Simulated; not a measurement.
CrB2, 3 atoms in the cell. It takes space group P6/mmm (No. 191, hexagonal). Conventional cell: a = 2.970 Å, b = 2.970 Å, c = 3.070 Å, α = 90.00°, β = 90.00°, γ = 120.00°. Around Cr (site symmetry 6/mmm) lie 12 B at 2.30 Å. Around B (site symmetry -6m2) lie 3 B at 1.71 Å. 

- Program: an electronic-structure code
- Task: band structure
- Functional: PBE
- Potentials or basis: built-in PAW
- Cutoff: 420 eV (not typed: the program's choice for these potentials)
- k mesh: 10 × 10 × 9
- Occupations: fermi-dirac, width 0.05 eV
- Spin: collinear spin, ferromagnetic start
- Starting moments: [3.0, 0.0, 0.0] μB
- Path: [["G", "M", "K", "G", "A", "L", "H", "A"], ["L", "M"], ["K", "H"]]
- Points for each segment of the path: 14

Potentials or basis: built-in PAW.

Launch:

```console
$ dft run input.yaml --threads 2 --pin off --max-ram 5632MiB --backend cpu --events-out ev --progress --plain --runs-dir out
```

Hardware: 2 threads of Intel(R) Xeon(R) Platinum 8488C (Sapphire Rapids) (shared host).

Question: How long does it take, and how much memory?

Answer: Wall time 3 s on 2 threads of Intel(R) Xeon(R) Platinum 8488C (Sapphire Rapids) (shared host), peak memory 0.39 GiB. Counts: scf iterations 12, plane waves 443, k points 70, bands 17.
